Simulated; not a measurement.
Calculated gradients around a point defect for PbS with a Pb vacancy

Defect: a Pb vacancy, cell charge -2, 53 atoms; a supercell of PbS (rock salt type, Fm-3m) built from a structure deposited in the COD, with the ions relaxed around the defect (PBE).

```cif
data_Pb26S27
_symmetry_space_group_name_H-M 'Fm-3m'
_symmetry_Int_Tables_number 225
_cell_length_a 17.7945
_cell_length_b 17.7945
_cell_length_c 17.7945
_cell_angle_alpha 90.000
_cell_angle_beta 90.000
_cell_angle_gamma 90.000
loop_
_atom_site_label
_atom_site_type_symbol
_atom_site_symmetry_multiplicity
_atom_site_Wyckoff_symbol
_atom_site_fract_x
_atom_site_fract_y
_atom_site_fract_z
Pb1 Pb 48 h 0.1636 0.1636 0.0000
Pb4 Pb 32 f 0.3341 0.1659 0.1659
Pb14 Pb 24 e 0.5000 0.5000 0.3331
S27 S 32 f 0.1672 0.1672 0.1672
S29 S 24 e 0.5000 0.5000 0.1705
S31 S 48 i 0.5000 0.3323 0.3323
S40 S 4 b 0.5000 0.5000 0.5000
```

One atom of each set is listed; the run and its k-mesh use a cell of 53 atoms with edges of 12.58, 12.58, 12.58 Å.

The vacancy sits at fractional position (0.0000, 0.0000, 0.0000).

Computed with an electronic-structure code: DFT, PBE, plane waves and PAW, scalar-relativistic, 420 eV cutoff, Γ-centred 2×2×2 k-points, Fermi–Dirac smearing 0.01 eV, cell charge -2.

V_zz is the principal component of the electric field gradient with the largest magnitude, η = (V_xx − V_yy)/V_zz and C_Q = eQV_zz/h.

Moments used: Q(33S) = -69.40 mb. A dash for C_Q marks nuclei without such a moment.

(1) What gradients do the nuclei at and around the defect feel?

Answers

(1) The run is not spin-polarised.

```csv
site,atoms alike,distance (Å),to the next image (Å),V_zz (10²¹ V/m²),η,C_Q (MHz)
S29,6,3.03,10.66,-4.48,0.00,7.52
Pb1,12,4.12,8.47,-3.27,0.94,–
S27,8,5.15,8.89,0.49,0.00,-0.818
Pb14,6,5.93,9.38,-10.06,0.00,–
S31,12,6.62,6.62,0.87,0.61,-1.45
Pb4,8,7.26,7.26,0.12,0.00,–
S40,1,8.90,8.90,0.00,–,0
```

In the pure host every site is cubic and has no gradient, so all of these come from the defect and its images.

The defect repeats with the cell of 53 atoms, so it feels its images. S31, Pb4 and S40 lie about as near to a second image as to the first, so V_zz and η there (zeros too) aren't those beside a lone defect. A uniform background compensates the cell's charge. Spin–orbit coupling is left out, which by the program's warning shifts gradients at and beside heavy atoms such as Pb by some per cent, and by up to a factor of two. With a gap of 0.5 eV on this mesh, small gradients can still move by 0.1 × 10²¹ V/m² or more as the k-mesh gets denser. Where η is near 1 the sign of V_zz means little.

A run of the calculation behind this (53 atoms in its input) took 94 s of wall time on 4 threads of Arm Neoverse V2, with a peak memory of 6.6 GiB. The command was `dft run input.yaml --threads 4 --pin off --max-ram 8192MiB --backend cpu --events-out ev --progress --plain --runs-dir out`. The machine was shared, so the time is rough. The program was a development build.
